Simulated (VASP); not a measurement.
# GaSb (F-43m) in VASP: notebook

Aim: see how the results for GaSb move with the level of theory and the settings. Levels: r2SCAN, PBE, TB-mBJ. Tasks: band structure.

Program: VASP 6.6.1. These are calculated values, not measurements. Logs are shortened: lines on timing, memory, paths and dates and some standing lists are left out, and cuts for length are marked.

**Measured values to compare with.**

From a printed reference work, data compilation, for a bulk crystal of GaSb at 4.2 K: band gap 0.811 eV (direct).

The results are compared with them further down.

**1. The structure**

The structure is cubic, space group F-43m (No. 216). Conventional cell: a = 6.115 Å, b = 6.115 Å, c = 6.115 Å, α = 90.00°, β = 90.00°, γ = 90.00°. Ga (site symmetry -43m) has 4 Sb at 2.65 Å as nearest neighbours. Sb (site symmetry -43m) is surrounded by 4 Ga at 2.65 Å.

**2. Band structure, r2SCAN**

File INCAR:

```
PREC = Accurate ; ENCUT = 520
EDIFF = 1E-6 ; ISMEAR = 0
SIGMA = 0.03 ; LREAL = F
LASPH = T ; NELM = 80
ALGO = Normal ; ISIF = 2
LWAVE = F ; LCHARG = F
METAGGA = R2SCAN ; LMIXTAU = T
KPAR = 4
```

File KPOINTS:

```
Automatic mesh
0
Gamma
  10 10 10
```

File POSCAR:

```
GaSb                                    
1.0
   -0.0000000000      3.0573977434      3.0573977434
    3.0573977434      0.0000000000      3.0573977434
    3.0573977434      3.0573977434      0.0000000000
  Ga              Sb            
     1     1
Direct
     1.0000000000000000    0.0000000000000000    0.0000000000000000
     0.2500000000000000    0.2500000000000000    0.2500000000000000
```

File KPOINTS_OPT:

```
explicit points
252
Reciprocal
 0.0000000000  0.0000000000  0.0000000000 1
 0.0357142857  0.0000000000  0.0357142857 1
 0.0714285714  0.0000000000  0.0714285714 1
 0.1071428571  0.0000000000  0.1071428571 1
 0.1428571429  0.0000000000  0.1428571429 1
 0.1785714286  0.0000000000  0.1785714286 1
[... 244 lines left out ...]
 0.5120490500  0.0240980900  0.5120490500 1
 0.4879509500 -0.0240980900  0.4879509500 1
```

Potentials or basis: VASP PAW PBE potentials, release 64 (Ga_d, Sb).

Command:

```bash
$ cat potpaw_PBE.64/Ga_d/POTCAR potpaw_PBE.64/Sb/POTCAR > POTCAR
$ mpirun -np 4 vasp_std > vasp.out
```

OUTCAR:

```text
PREC = Accurate
   ENCUT = 520
   EDIFF = 1E-6
   ISMEAR = 0
   LREAL = F
   LASPH = T
   NELM = 80
   ISIF = 2
   METAGGA = R2SCAN

 ion  position               nearest neighbor table
   1  0.000  0.000  0.000-   2 2.65   2 2.65   2 2.65   2 2.65
   2  0.250  0.250  0.250-   1 2.65   1 2.65   1 2.65   1 2.65

  LATTYP: Found a face centered cubic cell.
 ALAT       =     6.1147954868

  Lattice vectors:

 A1 = (   0.0000000000,   3.0573977434,   3.0573977434)
 A2 = (   3.0573977434,   0.0000000000,   3.0573977434)
 A3 = (   3.0573977434,   3.0573977434,   0.0000000000)

Analysis of symmetry for initial positions (statically):
=====================================================================
 Subroutine PRICEL returns:
 Original cell was already a primitive cell.

 Routine SETGRP: Setting up the symmetry group for a
 face centered cubic supercell.

 Subroutine GETGRP returns: Found 24 space group operations
 (whereof 24 operations were pure point group operations)
 out of a pool of 48 trial point group operations.

The static configuration has the point symmetry T_d .

Analysis of symmetry for dynamics (positions and initial velocities):
=====================================================================
 Subroutine PRICEL returns:
 Original cell was already a primitive cell.

 Routine SETGRP: Setting up the symmetry group for a
 face centered cubic supercell.

 Subroutine GETGRP returns: Found 24 space group operations
 (whereof 24 operations were pure point group operations)
 out of a pool of 48 trial point group operations.

The dynamic configuration has the point symmetry T_d .

 Subroutine INISYM returns: Found 24 space group operations
 (whereof 24 operations are pure point group operations),
 and found     1 'primitive' translations

----------------------------------------------------------------------------------------

                                     Primitive cell

  volume of cell :      57.1592

  direct lattice vectors                    reciprocal lattice vectors
     0.000000000  3.057397743  3.057397743    -0.163537767  0.163537767  0.163537767
     3.057397743  0.000000000  3.057397743     0.163537767 -0.163537767  0.163537767
     3.057397743  3.057397743  0.000000000     0.163537767  0.163537767 -0.163537767

  length of vectors
     4.323813354  4.323813354  4.323813354     0.283255722  0.283255722  0.283255722

  position of ions in fractional coordinates (direct lattice)
     0.000000000  0.000000000  0.000000000
     0.250000000  0.250000000  0.250000000

  ion indices of the primitive-cell ions
   primitive index   ion index
                 1           1
                 2           2

----------------------------------------------------------------------------------------

 KPOINTS: Automatic mesh

Automatic generation of k-mesh.
 Grid dimensions read from file:
 generate k-points for:   10   10   10

 Generating k-lattice:

  Cartesian coordinates                     Fractional coordinates (reciprocal lattice)
    -0.016353777  0.016353777  0.016353777     0.100000000  0.000000000  0.000000000
     0.016353777 -0.016353777  0.016353777     0.000000000  0.100000000  0.000000000
     0.016353777  0.016353777 -0.016353777     0.000000000  0.000000000  0.100000000

  Length of vectors
     0.028325572  0.028325572  0.028325572

  Shift w.r.t. Gamma in fractional coordinates (k-lattice)
     0.000000000  0.000000000  0.000000000

 Subroutine IBZKPT returns following result:
 ===========================================

 Found     47 irreducible k-points:

 Following reciprocal coordinates:
            Coordinates               Weight
  0.000000  0.000000  0.000000      1.000000
  0.100000  0.000000  0.000000      8.000000
  0.200000  0.000000  0.000000      8.000000
  0.300000  0.000000  0.000000      8.000000
  0.400000  0.000000  0.000000      8.000000
  0.500000  0.000000  0.000000      4.000000
[... 16 lines left out ...]
  0.300000  0.300000  0.000000      6.000000
  0.400000  0.300000  0.000000     24.000000
 [... further k-points ...]
   k-points           NKPTS =     47   k-points in BZ     NKDIM =     47   number of bands    NBANDS=     13
   number of dos      NEDOS =    301   number of ions     NIONS =      2
   total plane-waves  NPLWV =  32768
   dimension x,y,z NGX =    32 NGY =   32 NGZ =   32
   dimension x,y,z NGXF=    64 NGYF=   64 NGZF=   64
   ions per type =               1   1
   NGX,Y,Z   is equivalent  to a cutoff of  12.30, 12.30, 12.30 a.u.
   NGXF,Y,Z  is equivalent  to a cutoff of  24.61, 24.61, 24.61 a.u.
 SYSTEM =  unknown system
   PREC   = accura    normal or accurate (medium, high low for compatibility)
   ISTART =      0    job   : 0-new  1-cont  2-samecut
   ICHARG =      2    charge: 1-file 2-atom 10-const
   ISPIN  =      1    spin polarized calculation?
   LNONCOLLINEAR =      F non collinear calculations
   LSORBIT =      F    spin-orbit coupling
   LASPH  =      T    aspherical Exc in radial PAW
   ENCUT  =  520.0 eV  38.22 Ry    6.18 a.u.   8.04  8.04  8.04*2*pi/ulx,y,z
   NELM   =     80;   NELMIN=  2; NELMDL= -5     # of ELM steps
   EDIFF  = 0.1E-05   stopping-criterion for ELM
   LREAL  =      F    real-space projection
   EDIFFG = 0.1E-04   stopping-criterion for IOM
   NSW    =      0    number of steps for IOM
   IBRION =     -1    ionic relax: 0-MD 1-quasi-New 2-CG
   NFREE  =      0    steps in history (QN), initial steepest desc. (CG)
   ISIF   =      2    stress and relaxation
   ISYM   =      2    0-nonsym 1-usesym 2-fastsym
   POTIM  = 0.5000    time-step for ionic-motion
   TEBEG  =    0.0;   TEEND  =   0.0 temperature during run
   PSTRESS=    0.0 pullay stress
   NELECT =      18.0000    total number of electrons
   NUPDOWN=      -1.0000    fix difference up-down
   EMIN   =  10.00;   EMAX   =-10.00  energy-range for DOS
   EFERMI =   0.00;   METHOD = LEGACY
   ISMEAR =     0;   SIGMA  =   0.03  broadening in eV -4-tet -1-fermi 0-gaus
   EFERMI_NEDOS =   21; number of points for ismear=-14 and -15
   IALGO  =     38    algorithm
   IMIX   =      4    mixing-type and parameters
     AMIX     =   0.40;   BMIX     =  1.00
     AMIX_MAG =   1.60;   BMIX_MAG =  1.00
  volume/ion in A,a.u.               =      28.58       192.86
  Fermi-wavevector in a.u.,A,eV,Ry     =   1.113791  2.104760 16.878442  1.240531
  Thomas-Fermi vector in A             =   2.250379
   LORBIT       =      0    0 simple, 1 ext, 2 COOP (PROOUT), +10 PAW based schemes
   METAGGA = R2SCAN    functional components
   LHFCALC =     F    Hartree Fock is set to
   AEXX    =    0.0000 exact exchange contribution
   IVDW    =     0    specifies the selected vdW correction
   LEPSILON=     F    determine dielectric tensor
   LRPA    =     F    only Hartree local field effects (RPA)
 non-spin polarized calculation
 Gauss-broadening in eV      SIGMA  =   0.03
  energy-cutoff  :      520.00
  volume of cell :       57.16
 maximum number of plane-waves:      1572
   NGX = 17   NGY = 17   NGZ = 17

 number of electron      17.9999985 magnetization

 Free energy of the ion-electron system (eV)
  ---------------------------------------------------
  ext. energy  EPLUGINS =         0.00000000
  ---------------------------------------------------
  free energy    TOTEN  =       -37.60396149 eV

  energy without entropy =      -37.60396149  energy(sigma->0) =      -37.60396149

 E-fermi :   4.8444     XC(G=0):  -9.7293

 val. band max:        4.7010050658   @ k =   0.0000   0.0000   0.0000
 cond. band min:       5.1626593719   @ k =   0.0000   0.0000   0.0000
 fundamental gap:      0.4616543060
 Fermi energy:         4.8443599109

 k-point     1 :       0.0000    0.0000    0.0000
  band No.  band energies     occupation
      1     -10.7977      2.00000
      2     -10.7977      2.00000
      3     -10.7977      2.00000
      4     -10.7404      2.00000
      5     -10.7404      2.00000
      6      -7.2425      2.00000
      7       4.7010      2.00000
      8       4.7010      2.00000
      9       4.7010      2.00000
     10       5.1627      0.00000
     11       7.6811      0.00000
     12       7.6812      0.00000
     13       7.6812      0.00000

 k-point     2 :       0.1000    0.0000    0.0000
  band No.  band energies     occupation
      1     -10.8007      2.00000
      2     -10.7964      2.00000
      3     -10.7964      2.00000
      4     -10.7406      2.00000
      5     -10.7406      2.00000
      6      -7.1337      2.00000
      7       3.1852      2.00000
      8       4.5210      2.00000
      9       4.5210      2.00000
     10       5.9812      0.00000
     11       7.9287      0.00000
     12       7.9288      0.00000
     13       8.1450      0.00000

 k-point     3 :       0.2000    0.0000    0.0000
  band No.  band energies     occupation
      1     -10.8084      2.00000
      2     -10.7932      2.00000
      3     -10.7931      2.00000
      4     -10.7408      2.00000
      5     -10.7408      2.00000
      6      -6.8170      2.00000
      7       1.4205      2.00000
      8       4.1492      2.00000
      9       4.1492      2.00000
     10       5.9368      0.00000
     11       8.4078      0.00000
     12       8.4079      0.00000
     13       9.5367      0.00000

 k-point     4 :       0.3000    0.0000    0.0000
  band No.  band energies     occupation
      1     -10.8177      2.00000
      2     -10.7894      2.00000
      3     -10.7894      2.00000
      4     -10.7408      2.00000
      5     -10.7408      2.00000
      6      -6.3310      2.00000
      7      -0.1657      2.00000
      8       3.7984      2.00000
      9       3.7984      2.00000
     10       5.6618      0.00000
     11       8.6994      0.00000
     12       8.6994      0.00000
     13      11.1709      0.00000

 k-point     5 :       0.4000    0.0000    0.0000
  band No.  band energies     occupation
      1     -10.8251      2.00000
      2     -10.7867      2.00000
      3     -10.7867      2.00000
      4     -10.7404      2.00000
      5     -10.7404      2.00000
      6      -5.7930      2.00000
      7      -1.3831      2.00000
      8       3.5650      2.00000
      9       3.5650      2.00000
     10       5.4595      0.00000
     11       8.7343      0.00000
     12       8.7343      0.00000
     13      11.7220      0.00000
[... 257 lines left out ...]
 k-point    22 :      -0.2000    0.2000    0.0000
  band No.  band energies     occupation
      1     -10.8215      2.00000
      2     -10.7879      2.00000
      3     -10.7859      2.00000
      4     -10.7424      2.00000
      5     -10.7404      2.00000
      6      -6.1584      2.00000
      7      -0.1039      2.00000
      8       2.0391      2.00000
      9       3.8549      2.00000
     10       6.9698      0.00000
     11       8.9039      0.00000
     12       9.1524      0.00000
     13       9.9145      0.00000

 k-point    23 :       0.3000    0.3000    0.0000
  band No.  band energies     occupation
      1     -10.8312      2.00000
      2     -10.7802      2.00000
      3     -10.7802      2.00000
      4     -10.7483      2.00000
      5     -10.7374      2.00000
      6      -5.9907      2.00000
      7      -0.2081      2.00000
      8       2.6209      2.00000
      9       2.6210      2.00000
     10       5.9618      0.00000
     11       7.3721      0.00000
     12      11.3796      0.00000
     13      11.3797      0.00000

 k-point    24 :       0.4000    0.3000    0.0000
  band No.  band energies     occupation
      1     -10.8368      2.00000
      2     -10.7774      2.00000
      3     -10.7768      2.00000
      4     -10.7495      2.00000
      5     -10.7371      2.00000
      6      -5.5362      2.00000
      7      -1.0394      2.00000
      8       2.0979      2.00000
      9       2.4114      2.00000
     10       6.1531      0.00000
     11       7.2730      0.00000
     12      11.3400      0.00000
     13      11.8353      0.00000

 [... further k-points ...]

------------------------ aborting loop because EDIFF is reached ----------------------------------------

  FORCE on cell =-STRESS in cart. coord.  units (eV):
  Direction    XX          YY          ZZ          XY          YZ          ZX
  --------------------------------------------------------------------------------------
  -------------------------------------------------------------------------------------
  Total        0.1957479      0.1957479      0.1957479      0.0000000      0.0000000     -0.0000000
  in kB        5.4868360      5.4868360      5.4868360      0.0000000      0.0000000     -0.0000000
  external PRESSURE =       5.4868360 kB  Pullay stress =       0.0000000 kB

 VOLUME and BASIS-vectors are now :
 -----------------------------------------------------------------------------
  energy-cutoff  :      520.00
  volume of cell :       57.16
      direct lattice vectors                 reciprocal lattice vectors
     0.000000000  3.057397743  3.057397743    -0.163537767  0.163537767  0.163537767
     3.057397743  0.000000000  3.057397743     0.163537767 -0.163537767  0.163537767
     3.057397743  3.057397743  0.000000000     0.163537767  0.163537767 -0.163537767

 POSITION                                       TOTAL-FORCE (eV/Angst)
 -----------------------------------------------------------------------------------
      0.00000      0.00000      0.00000         0.000000      0.000000      0.000000
      1.52870      1.52870      1.52870        -0.000000     -0.000000     -0.000000
 -----------------------------------------------------------------------------------
    total drift:                               -0.000002     -0.000002     -0.000002

  FREE ENERGIE OF THE ION-ELECTRON SYSTEM (eV)
  ---------------------------------------------------
  free  energy   TOTEN  =       -37.6039614884 eV

  energy  without entropy=      -37.6039614884  energy(sigma->0) =      -37.60396149
```

Wall time 68 s (4 MPI ranks of Intel Xeon 6975P-C (Granite Rapids), shared host); peak memory 0.23 GiB.

Results:

```
Free energy             : -37.6040 eV
Pressure                : 0.5 GPa
Band gap on the k mesh  : 0.46 eV, direct
Band gap along the path : 0.46 eV, direct
```

Levels at the corners of the path, in eV from the valence-band top:
| point | band 5 | band 6 | band 7 | band 8 | band 9 | band 10 | band 11 | band 12 | band 13 |
| --- | --- | --- | --- | --- | --- | --- | --- | --- | --- |
| Γ | -15.44 | -11.94 | 0.00 | 0.00 | 0.00 | 0.46 | 2.98 | 2.98 | 2.98 |
| X | -15.44 | -9.33 | -7.06 | -2.70 | -2.70 | 1.12 | 1.48 | 9.28 | 9.28 |
| X | -15.44 | -9.33 | -7.06 | -2.70 | -2.70 | 1.12 | 1.48 | 9.28 | 9.28 |
| W | -15.44 | -9.28 | -6.92 | -3.49 | -3.26 | 4.02 | 4.62 | 4.82 | 5.09 |
| W | -15.44 | -9.28 | -6.92 | -3.49 | -3.26 | 4.02 | 4.62 | 4.82 | 5.09 |
| K | -15.44 | -9.40 | -6.86 | -3.76 | -2.30 | 1.64 | 4.20 | 7.10 | 7.25 |
| K | -15.44 | -9.40 | -6.86 | -3.76 | -2.30 | 1.64 | 4.20 | 7.10 | 7.25 |
| Γ | -15.44 | -11.94 | 0.00 | 0.00 | 0.00 | 0.46 | 2.98 | 2.98 | 2.98 |
| Γ | -15.44 | -11.94 | 0.00 | 0.00 | 0.00 | 0.46 | 2.98 | 2.98 | 2.98 |
| L | -15.44 | -10.22 | -6.59 | -1.22 | -1.22 | 0.69 | 4.01 | 4.01 | 6.92 |
| L | -15.44 | -10.22 | -6.59 | -1.22 | -1.22 | 0.69 | 4.01 | 4.01 | 6.92 |
| U | -15.44 | -9.40 | -6.86 | -3.76 | -2.30 | 1.64 | 4.20 | 7.10 | 7.25 |
| U | -15.44 | -9.40 | -6.86 | -3.76 | -2.30 | 1.64 | 4.20 | 7.10 | 7.25 |
| W | -15.44 | -9.28 | -6.92 | -3.49 | -3.26 | 4.02 | 4.62 | 4.82 | 5.09 |
| W | -15.44 | -9.28 | -6.92 | -3.49 | -3.26 | 4.02 | 4.62 | 4.82 | 5.09 |
| L | -15.44 | -10.22 | -6.59 | -1.22 | -1.22 | 0.69 | 4.01 | 4.01 | 6.92 |
| L | -15.44 | -10.22 | -6.59 | -1.22 | -1.22 | 0.69 | 4.01 | 4.01 | 6.92 |
| K | -15.44 | -9.40 | -6.86 | -3.76 | -2.30 | 1.64 | 4.20 | 7.10 | 7.25 |
| U | -15.44 | -9.40 | -6.86 | -3.76 | -2.30 | 1.64 | 4.20 | 7.10 | 7.25 |
| X | -15.44 | -9.33 | -7.06 | -2.70 | -2.70 | 1.12 | 1.48 | 9.28 | 9.28 |

Caveat: the PAW data sets were made with another functional, which shifts forces and pressure a little; spin-orbit coupling is left out, which moves the levels of the heavy elements.

[end of part 1 of 2]
